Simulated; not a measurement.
The system is AsRu.

```
Ru As
1.0
     5.73150    0.00000    0.00000
     0.00000    3.34278    0.00000
     0.00000    0.00000    6.36869
Ru As
4 4
Direct
  0.00543 0.75000 0.20446
  0.99457 0.25000 0.79554
  0.50543 0.75000 0.29554
  0.49457 0.25000 0.70446
  0.80378 0.75000 0.56990
  0.19622 0.25000 0.43010
  0.30378 0.75000 0.93010
  0.69622 0.25000 0.06990
```

The cell is a database's computed one.

| Property | Result |
| --- | --- |
| Program | unnamed code |
| Task | relaxation of cell and atoms |
| Functional | PBEsol |
| Potentials or basis | built-in PAW |
| Cutoff | 420 eV (not typed: the program's choice for these potentials) |
| k mesh | 5 × 8 × 4 |
| Occupations | fermi-dirac, width 0.05 eV |
| Spin | no spin polarisation |

At the start: volume 15.25 Å³/atom.

How do energy, volume and symmetry change on relaxing?

It ends after 7 steps and the volume is 14.89 Å³/atom (-2.4 %); space group Pnma (No. 62, to 0.05 Å).

Step by step:
| step | energy change (eV) | largest force (eV/Å) | volume (Å³) |
| --- | --- | --- | --- |
| 1 | 0.0000 | 0.1449 | 122.02 |
| 2 | -0.0204 | 0.1952 | 117.57 |
| 3 | -0.0453 | 0.1022 | 119.25 |
| 4 | -0.0502 | 0.0712 | 119.26 |
| 5 | -0.0513 | 0.0206 | 119.12 |
| 6 | -0.0514 | 0.0011 | 119.12 |
| 7 | -0.0507 | 0.0011 | 119.12 |

Final structure:
```yaml
crystal:
  lattice:
    - [5.68698, 0.00000, 0.00000]
    - [0.00000, 3.30514, 0.00000]
    - [0.00000, 0.00000, 6.33752]
  atoms:
    - { symbol: Ru, position: [0.99787, 0.75000, 0.20264] }
    - { symbol: Ru, position: [0.00213, 0.25000, 0.79736] }
    - { symbol: Ru, position: [0.49787, 0.75000, 0.29736] }
    - { symbol: Ru, position: [0.50213, 0.25000, 0.70264] }
    - { symbol: As, position: [0.80447, 0.75000, 0.56820] }
    - { symbol: As, position: [0.19553, 0.25000, 0.43180] }
    - { symbol: As, position: [0.30447, 0.75000, 0.93180] }
    - { symbol: As, position: [0.69553, 0.25000, 0.06820] }
```

Caveat: the plane-wave basis is chosen anew once the cell has moved, so the energies of steps on either side of that aren't comparable; the PAW data sets come from PBE, with cores solved anew for the run's functional, which leaves a small shift of forces and pressure.

Run time: the PBEsol cell relaxation behind this (8 atoms in its input) needed 52 s on 4 threads of Arm Neoverse V1, with a peak memory of 0.72 GiB. Launch command: `dft run input.yaml --threads 4 --pin off --max-ram 11264MiB --backend cpu --events-out ev --progress --plain --runs-dir out`. The host was shared, and the program was a development build.
